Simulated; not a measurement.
Energy landscape near a Cu₃Pd structure

These are results of an electronic-structure code, DFT PBE, scalar-relativistic, plane waves, PAW, not measurements.

Cutoff 420 eV; k points 12×12×12 on the computed 4-atom cell (Γ-centred); Gaussian smearing, width 0.10 eV; no spin polarisation.

Reference cell:

```xyz
4
Lattice="3.7220 0.0000 0.0000 0.0000 3.7220 0.0000 0.0000 0.0000 3.7220" Properties=species:S:1:pos:R:3 pbc="T T T"
Cu    0.0000    1.8610    1.8610
Cu    1.8610    0.0000    1.8610
Cu    1.8610    1.8610    0.0000
Pd    0.0000    0.0000    0.0000
```

Each variant moves atoms of this cell by the vectors given, if any (Å), and then applies a symmetric strain (tensor components, Cartesian axes). The reference cell isn't relaxed at this level. Energies are per atom at zero smearing, counted from the reference cell. Pressure is positive in compression.

1. strain (xx yy zz yz xz xy, %) 0.32 0.32 0.32 0.00 0.00 0.00
2. strain (xx yy zz yz xz xy, %) 0.66 0.66 0.66 0.00 0.00 0.00
3. strain (xx yy zz yz xz xy, %) 0.28 0.28 0.28 0.00 0.00 0.00
4. strain (xx yy zz yz xz xy, %) 4.02 4.02 4.02 0.00 0.00 0.00
5. strain (xx yy zz yz xz xy, %) -2.23 -2.23 -2.23 0.00 0.00 0.00
6. strain (xx yy zz yz xz xy, %) 1.37 1.37 1.37 0.00 0.00 0.00
7. strain (xx yy zz yz xz xy, %) 3.85 3.85 3.85 0.00 0.00 0.00
8. strain (xx yy zz yz xz xy, %) 0.02 0.02 0.02 0.00 0.00 0.00
9. strain (xx yy zz yz xz xy, %) -1.47 -1.47 -1.47 0.00 0.00 0.00
10. strain (xx yy zz yz xz xy, %) 4.05 4.05 4.05 0.00 0.00 0.00
11. strain (xx yy zz yz xz xy, %) -2.66 -2.66 -2.66 0.00 0.00 0.00
12. strain (xx yy zz yz xz xy, %) -0.44 -0.44 -0.44 0.00 0.00 0.00

The reference cell has pressure -0.27 GPa, largest force 0.000 eV/Å and no gap (metal).

```
variant  ΔE (meV/atom) P (GPa) space group
      1            0.8    -1.66        Pm-3m
      2            2.7    -3.03        Pm-3m
      3            0.6    -1.48        Pm-3m
      4           75.5   -13.02        Pm-3m
      5           27.6    11.59        Pm-3m
      6           10.4    -5.65        Pm-3m
      7           69.9   -12.65        Pm-3m
      8            0.0    -0.36        Pm-3m
      9           11.1     7.02        Pm-3m
     10           76.6   -13.09        Pm-3m
     11           40.3    14.38        Pm-3m
     12            0.7     1.73        Pm-3m
```

Time and hardware: 13 timed runs behind this (PBE single point; inputs of 4 atoms) needed 6.9 to 11 s of wall time each (median 8.5 s), on one thread (processor not recorded). The program was a development build.
